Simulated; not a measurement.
## NaBi under pressure: fit and missing row

NaBi, P4/mmm, a = 3.364 Å, c = 4.897 Å. The structure is a Materials Project entry; whether it is the stable form wasn't checked. The program: PBEsol, PAW, 420 eV, Γ-centred 12×12×10 mesh on 2 atoms, Gaussian smearing 0.10 eV; no spin polarisation. Cell and atoms are relaxed at each pressure, and no other structure is tried, so the rows at high pressure may lie past a change of phase.

```
V (Å³/atom) P (GPa)
          ?    90.01
     16.648    49.97
     19.386    25.01
     22.065    12.01
     25.102     3.99
     26.938     1.01
     27.711     0.03
     28.676    -1.00
```

Take V0 = 27.711 Å³/atom, count pressures from its P0 = 0.03 GPa, fit the third-order Birch–Murnaghan form to the other rows, and predict the missing volume.

With the Eulerian strain f = ½[(V0/V)^(2/3) − 1] and y = (P − P0)/[3f(1 + 2f)^(5/2)], the form is the line y = B0 + 1.5 B0 (B0′ − 4) f. Rows (f, y): 0.20226, 35.2; 0.13447, 34.1; 0.08202, 33.3; 0.03407, 32.9; 0.00952, 32.7; -0.01128, 32.2. Means f = 0.07518, y = 33.400; Σ(Δf)² = 0.03319, ΣΔfΔy = 0.4398; the slope is their ratio. y = 32.40 + 13.25 f GPa, so B0 = 32.4 GPa and B0′ = 4 + 2 × (13.25)/(3 × 32.40) = 4.27. P = 90.01 GPa is met at f = 0.27661 (y = 36.07), so V = V0 (1 + 2f)^(−3/2) = 14.315 Å³/atom. The run gave 14.364 Å³/atom, so the fit is 0.049 Å³/atom too low, 0.34 % of the span of the series, against an rms of 0.010 Å³/atom on the fitted rows. The row lies outside the fitted range. The points of y bend away from a line: a fourth-order term fitted to them gives P = 89.98 GPa at this row's volume (the line 88.88, the run 90.01). Also, this row ran on the mesh 14×14×12, its neighbour on 14×14×10, which can shift it a little.

The mesh isn't the same in all rows (12×12×10, 14×14×10, 14×14×12). Spin–orbit coupling is left out, which can shift energies with elements as heavy as these.

Time and hardware: 8 of the runs behind this (inputs of 2 atoms) took 17 to 53 s of wall time each (median 41 s), on one thread of Intel Xeon 6975P-C (Granite Rapids), where recorded. For example: PBEsol cell relaxation, 17 s. Some hosts were shared, so the times are rough. The program was a development build.
